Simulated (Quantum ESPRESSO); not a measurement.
# Sn (Im-3m) in Quantum ESPRESSO: further runs

One crystal, Sn, is run at these levels: LDA; tasks: single point, equation of state.

All numbers are computed with Quantum ESPRESSO 7.5; they aren't measurements. Logs are shortened: lines on timing, memory, paths and dates and some standing lists are left out, and cuts for length are marked.

## (1) The crystal as given

Symmetry: Im-3m, No. 229, cubic system. Conventional cell: a = 3.789 Å, b = 3.789 Å, c = 3.789 Å, α = 90.00°, β = 90.00°, γ = 90.00°. Sn (site symmetry m-3m) is surrounded by 8 Sn at 3.28 Å.

This isn't the form of Sn at room conditions, which is tetragonal (white tin).

## (2) Single point, LDA, 25.57 Å³/atom

Input file pw.in:

```
&CONTROL
  calculation = 'scf'
  prefix = 'pwscf'
  outdir = './tmp'
  pseudo_dir = './pseudo'
  tstress = .true.
  disk_io = 'nowf'
/
&SYSTEM
  ibrav = 0
  nat = 1
  ntyp = 1
  ecutwfc = 68
  ecutrho = 544
  nbnd = 13
  occupations = 'smearing'
  smearing = 'fd'
  degauss = 0.00367493
/
&ELECTRONS
  conv_thr = 2d-10
  electron_maxstep = 120
  mixing_beta = 0.5
/
ATOMIC_SPECIES
Sn   118.7100 sn_lda_v1.4.uspp.F.UPF
CELL_PARAMETERS angstrom
  -1.8559746029    1.8559746029    1.8559746029
   1.8559746029   -1.8559746029    1.8559746029
   1.8559746029    1.8559746029   -1.8559746029
ATOMIC_POSITIONS crystal
Sn     0.0000000000    0.0000000000    0.0000000000
K_POINTS automatic
10 10 10 0 0 0
```

Potentials or basis: GBRV 1.5 LDA.

Started as:

```sh
$ OMP_NUM_THREADS=1 mpirun -n 2 pw.x -nk 2 -in pw.in > pw.out
```

pw.out:

```text
This program is part of the open-source Quantum ESPRESSO suite
     for quantum simulation of materials; please cite
[... 13 lines left out ...]
     --------------------
     sticks:   dense  smooth     PW     G-vecs:    dense   smooth      PW
     Sum        1511     749    265                37071    13067    2731

     Using Slab Decomposition

     bravais-lattice index     =            0
     lattice parameter (alat)  =       6.0748  a.u.
     unit-cell volume          =     172.5729 (a.u.)^3
     number of atoms/cell      =            1
     number of atomic types    =            1
     number of electrons       =        14.00
     number of Kohn-Sham states=           13
     kinetic-energy cutoff     =      68.0000  Ry
     charge density cutoff     =     544.0000  Ry
     scf convergence threshold =      2.0E-10
     mixing beta               =       0.5000
     number of iterations used =            8  plain     mixing
     Exchange-correlation=  SLA  PZ   NOGX NOGC
                           (   1   1   0   0   0   0   0)

     celldm(1)=   6.074794  celldm(2)=   0.000000  celldm(3)=   0.000000
     celldm(4)=   0.000000  celldm(5)=   0.000000  celldm(6)=   0.000000

     crystal axes: (cart. coord. in units of alat)
               a(1) = (  -0.577350   0.577350   0.577350 )
               a(2) = (   0.577350  -0.577350   0.577350 )
               a(3) = (   0.577350   0.577350  -0.577350 )

     reciprocal axes: (cart. coord. in units 2 pi/alat)
               b(1) = ( -0.000000  0.866025  0.866025 )
               b(2) = (  0.866025 -0.000000  0.866025 )
               b(3) = (  0.866025  0.866025  0.000000 )

     PseudoPot. # 1 for Sn read from file:
     sn_lda_v1.4.uspp.F.UPF
     Pseudo is Ultrasoft + core correction, Zval = 14.0
     Generated by new atomic code, or converted to UPF format
     Using radial grid of  891 points,  6 beta functions with:
                l(1) =   0
                l(2) =   0
                l(3) =   1
                l(4) =   1
                l(5) =   2
                l(6) =   2
     Q(r) pseudized with  8 coefficients,  rinner =    1.350   1.350   1.350
                                                       1.350   1.350

     atomic species   valence    mass     pseudopotential
     Sn               14.00   118.71000     Sn( 1.00)

     48 Sym. Ops., with inversion, found

   Cartesian axes

     site n.     atom                  positions (alat units)
         1        Sn     tau(   1) = (   0.0000000   0.0000000   0.0000000  )

     number of k points=    47  Fermi-Dirac smearing, width (Ry)=  0.0037
                       cart. coord. in units 2pi/alat
        k(    1) = (   0.0000000   0.0000000   0.0000000), wk =   0.0020000
        k(    2) = (   0.0866025   0.0866025   0.0000000), wk =   0.0240000
        k(    3) = (   0.1732051   0.1732051   0.0000000), wk =   0.0240000
        k(    4) = (   0.2598076   0.2598076   0.0000000), wk =   0.0240000
        k(    5) = (   0.3464102   0.3464102   0.0000000), wk =   0.0240000
        k(    6) = (  -0.4330127  -0.4330127   0.0000000), wk =   0.0120000
[... 39 lines left out ...]
        k(   46) = (  -0.8660254  -0.0866025  -0.0866025), wk =   0.0240000
        k(   47) = (  -0.8660254  -0.8660254  -0.8660254), wk =   0.0020000

     Dense  grid:    37071 G-vectors     FFT dimensions: (  45,  45,  45)

     Smooth grid:    13067 G-vectors     FFT dimensions: (  32,  32,  32)

     Initial potential from superposition of free atoms

     starting charge      13.0000, renormalised to      14.0000
     Starting wfcs are    9 randomized atomic wfcs +    4 random wfcs

     Self-consistent Calculation

     iteration #  1     ecut=    68.00 Ry     beta= 0.50
     Davidson diagonalization with overlap
     ethr =  1.00E-02,  avg # of iterations =  7.6

     total energy              =    -158.62485128 Ry
     estimated scf accuracy    <       1.15501979 Ry

     iteration #  2     ecut=    68.00 Ry     beta= 0.50
     Davidson diagonalization with overlap
     ethr =  8.25E-03,  avg # of iterations =  2.0

     total energy              =    -158.89832447 Ry
     estimated scf accuracy    <       0.01083765 Ry

     iteration #  3     ecut=    68.00 Ry     beta= 0.50
     Davidson diagonalization with overlap
     ethr =  7.74E-05,  avg # of iterations =  4.5

     total energy              =    -158.89948313 Ry
     estimated scf accuracy    <       0.00275798 Ry

     iteration #  4     ecut=    68.00 Ry     beta= 0.50
     Davidson diagonalization with overlap
     ethr =  1.97E-05,  avg # of iterations =  3.1

     total energy              =    -158.89986453 Ry
     estimated scf accuracy    <       0.00033339 Ry

     iteration #  5     ecut=    68.00 Ry     beta= 0.50
     Davidson diagonalization with overlap
     ethr =  2.38E-06,  avg # of iterations =  4.1

     total energy              =    -158.89999027 Ry
     estimated scf accuracy    <       0.00004101 Ry

     iteration #  6     ecut=    68.00 Ry     beta= 0.50
     Davidson diagonalization with overlap
     ethr =  2.93E-07,  avg # of iterations =  1.3

     total energy              =    -158.89999011 Ry
     estimated scf accuracy    <       0.00000527 Ry

     iteration #  7     ecut=    68.00 Ry     beta= 0.50
     Davidson diagonalization with overlap
     ethr =  3.76E-08,  avg # of iterations =  2.3

     total energy              =    -158.89999178 Ry
     estimated scf accuracy    <          7.3E-10 Ry

     iteration #  8     ecut=    68.00 Ry     beta= 0.50
     Davidson diagonalization with overlap
     ethr =  5.22E-12,  avg # of iterations =  8.4

     total energy              =    -158.89999185 Ry
     estimated scf accuracy    <          6.7E-09 Ry

     iteration #  9     ecut=    68.00 Ry     beta= 0.50
     Davidson diagonalization with overlap
     ethr =  5.22E-12,  avg # of iterations =  2.0

     total energy              =    -158.89999184 Ry
     estimated scf accuracy    <          3.3E-09 Ry

     iteration # 10     ecut=    68.00 Ry     beta= 0.50
     Davidson diagonalization with overlap
     ethr =  5.22E-12,  avg # of iterations =  2.0

     total energy              =    -158.89999184 Ry
     estimated scf accuracy    <          5.9E-10 Ry

[... 54 lines left out ...]
    16.4015  20.3976  22.0698  25.9187  27.6986

          k = 0.3464 0.1732 0.1732 (  1629 PWs)   bands (ev):

   -10.0462  -9.9888  -9.8868  -9.8720  -9.8322   2.6250  11.3824  13.1059
    16.6736  21.9477  22.4164  25.7364  27.2805

          k = 0.4330 0.2598 0.1732 (  1632 PWs)   bands (ev):

   -10.0508  -9.9739  -9.8804  -9.8757  -9.8035   4.1551   9.1108  11.8585
    16.0881  21.6703  23.5341  25.8664  27.5403

          k = 0.5196 0.3464 0.1732 (  1641 PWs)   bands (ev):

   -10.0531  -9.9700  -9.8836  -9.8665  -9.7954   5.4124   7.5062  11.5288
    15.8860  21.5162  24.7451  25.7679  25.9902

          k = 0.5196 0.2598 0.2598 (  1647 PWs)   bands (ev):

   -10.0449  -9.9385  -9.9008  -9.8586  -9.8207   5.5843   8.5542   9.6973
    15.7235  22.8677  23.5625  25.3179  29.3040

          k = 0.1732 0.1732 0.1732 (  1613 PWs)   bands (ev):
[... 14 lines left out ...]
          k = 0.4330 0.4330 0.1732 (  1636 PWs)   bands (ev):

   -10.0615  -9.9892  -9.8657  -9.8636  -9.7969   5.2238   7.2659  12.8607
    14.3305  23.0716  23.4849  27.7729  28.6052

          k = 0.0000 0.0000 0.1732 (  1605 PWs)   bands (ev):

   -10.0102 -10.0102 -10.0029  -9.8759  -9.8557   0.3366  17.8108  18.1151
    18.1151  21.3362  23.4171  23.4171  24.9639

          k = 0.3464 0.2598 0.2598 (  1631 PWs)   bands (ev):

   -10.0386  -9.9956  -9.8716  -9.8674  -9.8248   3.7279  10.1361  12.0619
    13.8896  24.8371  25.3268  26.9707  28.0772

          k = 0.4330 0.3464 0.2598 (  1634 PWs)   bands (ev):

   -10.0384  -9.9651  -9.8707  -9.8661  -9.8340   5.2587   8.4102  10.9659
    13.4100  24.8329  26.5254  27.2891  28.5839

          k = 0.0000-0.0866 0.2598 (  1625 PWs)   bands (ev):

   -10.0207  -9.9913  -9.9388  -9.8935  -9.8599   1.0252  14.8462  16.6795
    17.5452  20.5949  22.7221  23.2162  26.7684

          k = 0.5196 0.3464 0.3464 (  1649 PWs)   bands (ev):

   -10.0304  -9.9103  -9.9103  -9.8581  -9.8581   6.0122   9.0156   9.0156
    13.1340  26.1431  26.9324  26.9324  30.8592

          k =-0.0000-0.1732 0.3464 (  1641 PWs)   bands (ev):

   -10.0372  -9.9842  -9.8977  -9.8678  -9.8543   2.1711  11.6439  15.4731
    16.8561  20.8229  21.8635  22.9288  29.0343

          k = 0.0866-0.0866 0.3464 (  1630 PWs)   bands (ev):

   -10.0135  -9.9736  -9.9088  -9.8872  -9.8669   1.9418  13.0583  14.4119
    17.1996  19.9574  22.0419  25.0009  26.7402

          k = 0.0000-0.2598 0.4330 (  1647 PWs)   bands (ev):

   -10.0507  -9.9946  -9.8869  -9.8735  -9.7847   3.7329   8.7813  14.6949
    16.3395  20.9969  21.3322  23.5576  27.1344

          k = 0.0866-0.1732 0.4330 (  1641 PWs)   bands (ev):

   -10.0213  -9.9730  -9.9000  -9.8853  -9.8164   3.2983  10.4393  13.0850
    16.8856  20.2949  21.6286  24.9970  26.8401

          k =-0.8660-0.3464-0.3464 (  1628 PWs)   bands (ev):

   -10.0557 -10.0010  -9.8831  -9.8731  -9.7578   5.0844   6.9884  14.4270
    16.1564  20.9884  21.1546  24.8446  25.3732

          k =-0.7794-0.2598-0.3464 (  1641 PWs)   bands (ev):

   -10.0281  -9.9816  -9.9034  -9.8739  -9.7755   4.9424   7.9971  12.5330
    16.6065  20.5360  22.3752  24.2751  25.0251

          k =-0.6928-0.1732-0.3464 (  1625 PWs)   bands (ev):

   -10.0160  -9.9640  -9.9145  -9.8680  -9.7969   4.7904   9.3398  10.7776
    17.1918  20.5492  21.2646  24.2749  28.1422

          k =-0.6928-0.2598-0.2598 (  1641 PWs)   bands (ev):

   -10.0151  -9.9586  -9.9298  -9.8453  -9.7970   5.9493   8.2087  10.0884
    17.2448  20.8199  22.0306  22.4008  28.3466

          k = 0.3464 0.3464 0.3464 (  1628 PWs)   bands (ev):

    -9.9958  -9.9958  -9.8645  -9.8645  -9.8559   5.1170   9.2831  11.4106
    11.4106  27.9121  27.9122  29.0893  29.1590

          k = 0.4330 0.4330 0.3464 (  1628 PWs)   bands (ev):

    -9.9948  -9.9534  -9.8944  -9.8632  -9.8629   6.0418   8.7837  10.3241
    11.1901  28.3625  28.5964  29.5694  29.8474

          k = 0.0000 0.0000 0.3464 (  1637 PWs)   bands (ev):

    -9.9607  -9.9607  -9.9412  -9.9244  -9.8728   1.7117  14.9650  15.2722
    15.2722  18.7107  24.7543  24.7543  25.8069

          k =-0.0000-0.0866 0.4330 (  1641 PWs)   bands (ev):

    -9.9663  -9.9617  -9.9204  -9.8928  -9.8628   2.8501  12.1789  14.0933
    15.1388  18.4275  24.2864  24.7588  26.4806

          k = 0.0000-0.1732 0.5196 (  1640 PWs)   bands (ev):

    -9.9840  -9.9773  -9.9242  -9.8814  -9.7917   4.3916   9.4211  13.3350
    14.8974  19.3894  23.5186  23.7334  24.7511

          k = 0.0866-0.0866 0.5196 (  1638 PWs)   bands (ev):

    -9.9803  -9.9545  -9.9263  -9.8798  -9.8164   4.1854  10.8572  12.0972
    15.2783  18.0728  23.3267  24.0876  27.4284

          k =-0.8660-0.2598-0.2598 (  1646 PWs)   bands (ev):

    -9.9923  -9.9816  -9.9322  -9.8709  -9.7641   5.6933   7.6986  13.0743
    14.7770  20.5190  22.0110  23.5446  24.4730

          k =-0.7794-0.1732-0.2598 (  1646 PWs)   bands (ev):

    -9.9909  -9.9594  -9.9480  -9.8483  -9.7814   5.7710   8.8541  11.2465
    15.4548  18.9242  21.1468  23.5751  27.5385

          k =-0.6928-0.1732-0.1732 (  1641 PWs)   bands (ev):

    -9.9817  -9.9817  -9.9468  -9.8030  -9.8030   6.6455   9.3095   9.3095
    16.0872  19.3922  19.3922  23.3888  30.9488

          k =-0.0000-0.0000 0.5196 (  1645 PWs)   bands (ev):

    -9.9857  -9.9355  -9.8851  -9.8851  -9.8652   3.9708  12.8570  12.9243
    12.9243  16.8609  23.3517  27.1877  27.1878

          k = 0.0000-0.0866 0.6062 (  1637 PWs)   bands (ev):

   -10.0086  -9.9736  -9.8848  -9.8496  -9.8003   5.4744  10.4055  12.1703
    13.3715  16.9212  20.7071  26.6261  27.4725

          k =-0.8660-0.1732-0.1732 (  1650 PWs)   bands (ev):

   -10.0145  -9.9915  -9.8879  -9.8357  -9.7720   6.7049   8.8062  11.9108
    13.4748  17.8501  19.0058  26.4267  27.3505

          k =-0.7794-0.0866-0.1732 (  1636 PWs)   bands (ev):

   -10.0215 -10.0072  -9.8690  -9.8092  -9.7842   6.9401   9.8134  10.6249
    13.7516  16.9400  18.4219  26.5921  30.5168

          k = 0.0000 0.0000 0.6928 (  1634 PWs)   bands (ev):

   -10.0364 -10.0176  -9.8117  -9.8117  -9.8039   6.9138  11.4162  11.4162
    11.5757  15.7718  18.1423  29.2224  30.3990

          k =-0.8660-0.0866-0.0866 (  1648 PWs)   bands (ev):

   -10.0438 -10.0384  -9.8106  -9.7965  -9.7783   8.0594  10.1186  11.1564
    12.0418  16.0060  16.5647  29.3644  30.7386

          k =-0.8660-0.8660-0.8660 (  1638 PWs)   bands (ev):

   -10.0560 -10.0560  -9.7806  -9.7806  -9.7806   9.1459  10.8963  10.8963
    10.8963  15.4130  15.4130  30.6902  30.9834

     the Fermi energy is    11.4220 ev

!    total energy              =    -158.89999184 Ry
     estimated scf accuracy    <          3.7E-11 Ry
     smearing contrib. (-TS)   =      -0.00048315 Ry
     internal energy E=F+TS    =    -158.89950870 Ry

     The total energy is F=E-TS. E is the sum of the following terms:
     one-electron contribution =     -50.70888720 Ry
     hartree contribution      =      35.91787617 Ry
     xc contribution           =     -42.42157719 Ry
     ewald contribution        =    -101.68692048 Ry

     convergence has been achieved in  11 iterations

     Computing stress (Cartesian axis) and pressure

          total   stress  (Ry/bohr**3)                   (kbar)     P=       -8.08
  -0.00005491   0.00000000   0.00000000           -8.08        0.00        0.00
   0.00000000  -0.00005491   0.00000000            0.00       -8.08        0.00
   0.00000000   0.00000000  -0.00005491            0.00        0.00       -8.08

=------------------------------------------------------------------------------=
   JOB DONE.
=------------------------------------------------------------------------------=
```

Wall time 7 s (2 MPI ranks of Intel Xeon 6975P-C (Granite Rapids), shared host); peak memory 0.24 GiB.

What came out:

- Free energy: -2161.9445 eV
- Pressure: -0.8 GPa
- Band gap on the k mesh: none (metal or under the smearing width)

## (3) Single point, LDA, 26.12 Å³/atom

Edit pw.in of step 2 so:

```diff
@@ -27,5 +27,5 @@
 CELL_PARAMETERS angstrom
-  -1.8559746029    1.8559746029    1.8559746029
-   1.8559746029   -1.8559746029    1.8559746029
-   1.8559746029    1.8559746029   -1.8559746029
+  -1.8690452773    1.8690452773    1.8690452773
+   1.8690452773   -1.8690452773    1.8690452773
+   1.8690452773    1.8690452773   -1.8690452773
 ATOMIC_POSITIONS crystal
```

Potentials or basis: GBRV 1.5 LDA.

Started as:

```sh
$ OMP_NUM_THREADS=1 mpirun -n 2 pw.x -nk 2 -in pw.in > pw.out
```

Run time: 8 s. Hardware: 2 MPI ranks of Intel Xeon 6975P-C (Granite Rapids), shared host; peak memory 0.26 GiB.

Results (log left out):

- Free energy: -2161.9407 eV
- Pressure: -1.9 GPa
- Band gap on the k mesh: none (metal or under the smearing width)

## (4) Single point, LDA, 26.66 Å³/atom

Edit pw.in of step 3 so:

```diff
@@ -27,5 +27,5 @@
 CELL_PARAMETERS angstrom
-  -1.8690452773    1.8690452773    1.8690452773
-   1.8690452773   -1.8690452773    1.8690452773
-   1.8690452773    1.8690452773   -1.8690452773
+  -1.8819356520    1.8819356520    1.8819356520
+   1.8819356520   -1.8819356520    1.8819356520
+   1.8819356520    1.8819356520   -1.8819356520
 ATOMIC_POSITIONS crystal
```

Started as:

```sh
$ OMP_NUM_THREADS=1 mpirun -n 2 pw.x -nk 2 -in pw.in > pw.out
```

Run time: 8.3 s. Hardware: 2 MPI ranks of Intel Xeon 6975P-C (Granite Rapids), shared host; peak memory 0.26 GiB.

The run converged. Its results:

* Free energy: -2161.9335 eV
* Pressure: -2.8 GPa
* Band gap on the k mesh: none (metal or under the smearing width)

## (5) Single point, LDA, 27.20 Å³/atom

Edit pw.in of step 4 so:

```diff
@@ -27,5 +27,5 @@
 CELL_PARAMETERS angstrom
-  -1.8819356520    1.8819356520    1.8819356520
-   1.8819356520   -1.8819356520    1.8819356520
-   1.8819356520    1.8819356520   -1.8819356520
+  -1.8946518192    1.8946518192    1.8946518192
+   1.8946518192   -1.8946518192    1.8946518192
+   1.8946518192    1.8946518192   -1.8946518192
 ATOMIC_POSITIONS crystal
```

Started as:

```sh
$ OMP_NUM_THREADS=1 mpirun -n 2 pw.x -nk 2 -in pw.in > pw.out
```

It took 8.2 s on 2 MPI ranks of Intel Xeon 6975P-C (Granite Rapids), shared host; peak memory 0.26 GiB.

It converged, with:

```
Free energy            : -2161.9232 eV
Pressure               : -3.7 GPa
Band gap on the k mesh : none (metal or under the smearing width)
```

## (6) Single point, LDA, 27.75 Å³/atom

Edit pw.in of step 5 so:

```diff
@@ -27,5 +27,5 @@
 CELL_PARAMETERS angstrom
-  -1.8946518192    1.8946518192    1.8946518192
-   1.8946518192   -1.8946518192    1.8946518192
-   1.8946518192    1.8946518192   -1.8946518192
+  -1.9071995479    1.9071995479    1.9071995479
+   1.9071995479   -1.9071995479    1.9071995479
+   1.9071995479    1.9071995479   -1.9071995479
 ATOMIC_POSITIONS crystal
```

Potentials or basis: GBRV 1.5 LDA.

Started as:

```sh
$ OMP_NUM_THREADS=1 mpirun -n 2 pw.x -nk 2 -in pw.in > pw.out
```

Wall time 8.3 s (2 MPI ranks of Intel Xeon 6975P-C (Granite Rapids), shared host); peak memory 0.26 GiB.

It converged, with:

```
Free energy            : -2161.9104 eV
Pressure               : -4.4 GPa
Band gap on the k mesh : none (metal or under the smearing width)
```

## (7) Single point, LDA, 28.29 Å³/atom

Edit pw.in of step 6 so:

```diff
@@ -27,5 +27,5 @@
 CELL_PARAMETERS angstrom
-  -1.9071995479    1.9071995479    1.9071995479
-   1.9071995479   -1.9071995479    1.9071995479
-   1.9071995479    1.9071995479   -1.9071995479
+  -1.9195843076    1.9195843076    1.9195843076
+   1.9195843076   -1.9195843076    1.9195843076
+   1.9195843076    1.9195843076   -1.9195843076
 ATOMIC_POSITIONS crystal
```

Started as:

```sh
$ OMP_NUM_THREADS=1 mpirun -n 2 pw.x -nk 2 -in pw.in > pw.out
```

It took 8.2 s on 2 MPI ranks of Intel Xeon 6975P-C (Granite Rapids), shared host; peak memory 0.26 GiB.

It converged, with:

| Quantity | Value |
| --- | --- |
| Free energy | -2161.8951 eV |
| Pressure | -5.0 GPa |
| Band gap on the k mesh | none (metal or under the smearing width) |

## (8) Single point, LDA, 28.84 Å³/atom

Edit pw.in of step 7 so:

```diff
@@ -27,5 +27,5 @@
 CELL_PARAMETERS angstrom
-  -1.9195843076    1.9195843076    1.9195843076
-   1.9195843076   -1.9195843076    1.9195843076
-   1.9195843076    1.9195843076   -1.9195843076
+  -1.9318112889    1.9318112889    1.9318112889
+   1.9318112889   -1.9318112889    1.9318112889
+   1.9318112889    1.9318112889   -1.9318112889
 ATOMIC_POSITIONS crystal
```

Started as:

```sh
$ OMP_NUM_THREADS=1 mpirun -n 2 pw.x -nk 2 -in pw.in > pw.out
```

Wall time 8.4 s (2 MPI ranks of Intel Xeon 6975P-C (Granite Rapids), shared host); peak memory 0.26 GiB.

It converged, with:

- Free energy: -2161.8777 eV
- Pressure: -5.6 GPa
- Band gap on the k mesh: none (metal or under the smearing width)

## (9) Equation of state, LDA

Potentials or basis: GBRV 1.5 LDA.

This step only gathers the single runs of the series.

Results:

```yaml
Equilibrium_volume: "25.30 Å³/atom (rough: see the caveat)"
Bulk_modulus: 55 GPa (rough)
```

Energy against volume, from the lowest point:
```csv
volume (Å³/atom),energy (meV/atom)
25.573,0.00
26.117,3.82
26.661,11.03
27.205,21.29
27.749,34.16
28.293,49.44
28.837,66.84
```

Caveat: the minimum lies near or beyond the end of the volumes run.

## (10) The reference run

An earlier run on the cell as given: functional PBE; potentials or basis SSSP 1.3 efficiency PBE; cutoff 816 eV; density cutoff 6531 eV; k mesh 10 × 10 × 10; occupations fermi-dirac, width 0.05 eV; no spin polarisation.

* Pressure: 0.7 GPa
* Band gap on the k mesh: none (metal or under the smearing width)
